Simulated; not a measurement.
Structure: B4C (R-3m) from a database structure, at its r2SCAN minimum. The symmetry is R-3m (No. 166, trigonal); conventional cell a = 5.633 Å, c = 12.075 Å, 7.37 Å³ an atom. B has 1 C at 1.66 Å and 5 B at 1.75–1.79 Å; B has 6 B at 1.71–1.82 Å; C has 1 C at 1.33 Å and 3 B at 1.66 Å; C has 2 C at 1.33 Å.

```yaml
crystal:
  lattice:
    - [2.81625, 1.62596, 4.02515]
    - [-2.81625, 1.62596, 4.02515]
    - [0.00000, -3.25193, 4.02515]
  atoms:
    - { symbol: B, position: [0.30847, 0.80642, 0.80642] }
    - { symbol: B, position: [0.80642, 0.80642, 0.30847] }
    - { symbol: B, position: [0.80642, 0.30847, 0.80642] }
    - { symbol: B, position: [0.69153, 0.19358, 0.19358] }
    - { symbol: B, position: [0.19358, 0.19358, 0.69153] }
    - { symbol: B, position: [0.19358, 0.69153, 0.19358] }
    - { symbol: B, position: [0.67025, 0.99407, 0.99407] }
    - { symbol: B, position: [0.99407, 0.99407, 0.67025] }
    - { symbol: B, position: [0.99407, 0.67025, 0.99407] }
    - { symbol: B, position: [0.32975, 0.00593, 0.00593] }
    - { symbol: B, position: [0.00593, 0.00593, 0.32975] }
    - { symbol: B, position: [0.00593, 0.32975, 0.00593] }
    - { symbol: C, position: [0.60976, 0.60976, 0.60976] }
    - { symbol: C, position: [0.39024, 0.39024, 0.39024] }
    - { symbol: C, position: [0.50000, 0.50000, 0.50000] }
```

3 runs of a plane-wave code on this cell differ in the functional (and in the settings that go with it). Levels are in eV from each run's valence top; v1 is the last filled band, c1 the first empty one.

Run A, mean stress -2.0 GPa (compression positive):

| point | v2 | v1 | c1 | c2 |
| --- | --- | --- | --- | --- |
| Γ | -0.06 | -0.06 | 3.66 | 3.66 |
| T | -0.58 | -0.20 | 2.95 | 2.95 |
| H₂ | -1.00 | -0.89 | 3.10 | 3.36 |
| L | -0.92 | -0.02 | 2.53 | 3.35 |
| S₀ | -0.73 | -0.65 | 2.93 | 3.43 |
| F | -0.65 | -0.36 | 3.34 | 3.47 |

Run B, mean stress -2.1 GPa (compression positive):

| point | v2 | v1 | c1 | c2 |
| --- | --- | --- | --- | --- |
| Γ | -0.07 | -0.07 | 4.40 | 4.40 |
| T | -0.57 | -0.19 | 3.68 | 3.68 |
| H₂ | -1.00 | -0.89 | 3.84 | 4.10 |
| L | -0.92 | -0.02 | 3.25 | 4.09 |
| S₀ | -0.72 | -0.65 | 3.66 | 4.18 |
| F | -0.65 | -0.35 | 4.08 | 4.21 |

Run C, mean stress 0.0 GPa (compression positive):

| point | v2 | v1 | c1 | c2 |
| --- | --- | --- | --- | --- |
| Γ | -0.06 | -0.06 | 2.79 | 2.79 |
| T | -0.69 | -0.34 | 2.16 | 2.16 |
| H₂ | -1.07 | -1.01 | 2.31 | 2.52 |
| L | -1.01 | -0.02 | 1.81 | 2.53 |
| S₀ | -0.84 | -0.67 | 2.15 | 2.58 |
| F | -0.65 | -0.47 | 2.51 | 2.61 |

**Question.** Match the runs to r2SCAN, HSE06, PBE0.

**Answer.** A is HSE06, B is PBE0, C is r2SCAN. In order of the gap: r2SCAN 1.78, HSE06 2.52, PBE0 3.24 eV. The stress vanishes for r2SCAN, which relaxed the cell.

Calculated for a static, non-magnetic cell.

The stress of a hybrid is loosely converged in these runs.

The meshes of the hybrids are coarse, so their gaps aren't converged to the digits shown.

Wall time of the runs with 15 atoms in the input: PBE band structure, 13 s; PBE relaxation, 15 s; r2SCAN single point, 16 s; r2SCAN relaxation, 21 s; PBE0 single point, 57 s; HSE06 single point, 57 s. They ran on one NVIDIA H100 GPU, with 2 threads of AMD EPYC 7R13 (Zen 3). This isn't a like-for-like benchmark. The hosts were shared with other jobs. The program was a development build.
